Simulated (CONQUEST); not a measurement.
Runs of CONQUEST 1.3 on GaAgS2. It takes space group I-42d (No. 122, tetragonal). The conventional cell has a = 5.754 Å, b = 5.754 Å, c = 10.295 Å, α = 90.00°, β = 90.00°, γ = 90.00°. Around Ag (site symmetry -4) lie 4 S at 2.60 Å. Around Ga (site symmetry -4) lie 4 S at 2.24 Å. S (site symmetry 2) has 2 Ga at 2.24 Å as nearest neighbours. 

```csv
potentials or basis,k mesh,gap on the mesh (eV),pressure (GPa),largest force (eV/Å)
"PseudoDojo NC PBE, SZP, grid cutoff 120 Ha",4 × 4 × 2,1.80,7.7,1.63
"PseudoDojo NC PBE, SZP, grid cutoff 120 Ha",3 × 3 × 2,1.80,7.7,1.63
"PseudoDojo NC PBE, SZP, grid cutoff 120 Ha",4 × 4 × 3,1.80,7.7,1.63
"PseudoDojo NC PBE, DZP, grid cutoff 120 Ha",5 × 5 × 3,1.54,(a),1.18
"PseudoDojo NC PBE, SZP, grid cutoff 120 Ha",5 × 5 × 3,1.80,7.7,1.63
```

Alike in all rows: task single point; level PBE; no spin polarisation; cell as given; smearing fermi-dirac 0.05 eV.

Task: Fill in the values left out.

Result: (a) 5.3.

Caveats: the basis of atomic orbitals isn't converged, which shifts pressures, moduli and gaps; forces of over 1 eV/Å show positions far from the minimum, so gaps and moduli don't describe the material at rest; the atomic basis is small (some runs); an odd mesh through Γ misses points on the zone boundary, where band edges often lie (some runs); the box holds several primitive cells, so bands are folded and the points are those of the box's own zone (some runs).

A k mesh can miss the band edges, and the runs leave out spin-orbit coupling on Ag, Ga.

Time and hardware: 5 timed runs behind this (PBE single point) took 64 s to 3.5 min of wall time each (median 79 s), on one thread of Intel Xeon 6975P-C (Granite Rapids) or Intel Xeon Platinum 8375C (Ice Lake). Launch command: `OMP_NUM_THREADS=1 Conquest`. The hosts were shared with other jobs, which can slow a run.
